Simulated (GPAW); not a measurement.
InTe:

```xyz
2
Lattice="0.0000 3.0800 3.0800 3.0800 0.0000 3.0800 3.0800 3.0800 0.0000" Properties=species:S:1:pos:R:3 pbc="T T T"
Te    3.0800    3.0800    3.0800
In    0.0000    0.0000    0.0000
```

Program: GPAW 26.7.0. Alike in all runs: no spin polarisation; cell as given.

Task: Order these runs on this cell by their pressure, lowest first.
A. level WC; potentials or basis PAW data sets generated in the run's folder for this functional, pw; k mesh 5 × 5 × 5; cutoff (eV) 510; smearing fermi-dirac 0.01 eV; maxiter 150; k mesh for the DOS 7 × 7 × 7; dos width 0.2 eV
B. level PBE; potentials or basis GPAW PAW data sets (gpaw-data 1.2.1), pw; k mesh 6 × 6 × 6; cutoff (eV) 450; smearing fermi-dirac 0.05 eV; maxiter 120; convergence default
C. level revPBE; potentials or basis the program's PAW data sets (release 1.2.1) made for this functional, pw; k mesh 5 × 5 × 5; cutoff (eV) 510; smearing fermi-dirac 0.01 eV; maxiter 150; eigensolver davidson niter=2

Result: A (-1.1 GPa), B (1.5 GPa), C (3.0 GPa).

Caveats: the cutoff is short for stress and forces, so pressures can be off by a GPa or more.

Timing: 3 timed runs behind this (inputs of 2 atoms) needed 6.6 to 17 s of wall time each, on one thread of Arm Neoverse V1 or Intel Xeon Platinum 8375C (Ice Lake). Of these: PBE single point, 8.9 s. The hosts were shared with other jobs, which can slow a run.
